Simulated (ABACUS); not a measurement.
## NbH under changes of volume

One of the cells (10.248 Å³/atom); the others are scaled copies at fixed shape and fractional positions:

```xyz
2
Lattice="-1.6070 1.6070 1.9843 1.6070 -1.6070 1.9843 1.6070 1.6070 -1.9843" Properties=species:S:1:pos:R:3 pbc="T T T"
Nb    0.0000    0.0000    0.0000
H     0.0000    0.0000    1.9843
```

The cell comes from a database or a generator and needn't be the stable form of this composition.

```yaml
Program: ABACUS 3.10.1
Functional: PBE
Potentials_or_basis: PseudoDojo NC SR 0.4.1 PBE standard
Cutoff: 1116 eV
Density_cutoff: 4463 eV
Basis: plane waves
k_mesh: 12 × 12 × 12
Occupations: fermi-dirac, width 0.05 eV
Spin: no spin polarisation
```

| volume (Å³/atom) | energy over the lowest point (meV/atom) | pressure (GPa) |
| --- | --- | --- |
| 9.633 | 16.94 | 11.1 |
| 9.838 | 5.78 | 6.4 |
| 10.043 | 0.30 | 2.1 |
| 10.248 | 0.00 | -1.7 |
| 10.453 | 4.39 | -5.2 |
| 10.658 | ? | ? |
| 10.863 | 25.57 | -11.3 |

Task: What does the run at 10.658 Å³/atom give?

Result: Energy over the lowest point 13.05 meV/atom; pressure -8.4 GPa.

Worked out: A Birch-Murnaghan fit of order 3 (a polynomial in V^(-2/3)) to the other rows has its minimum at 10.16 Å³/atom with B0 = V·E''(V) = 189 GPa and B' = 3.8 at fixed shape and positions, which overstates the stiffness. It gives 13.04 meV/atom at 10.658 Å³/atom, against the run's 13.05, and -dE/dV = -8.3 GPa, against -8.4.

Energies are extrapolated to zero smearing.

Time and hardware: 7 timed runs behind this (PBE equation of state; inputs of 2 atoms) took 22 s of wall time each, on 4 MPI ranks of Intel Xeon Platinum 8175M (Skylake/Cascade Lake). Launch command: `OMP_NUM_THREADS=1 mpirun -np 4 abacus > log`. The hosts were shared, so the times are rough.
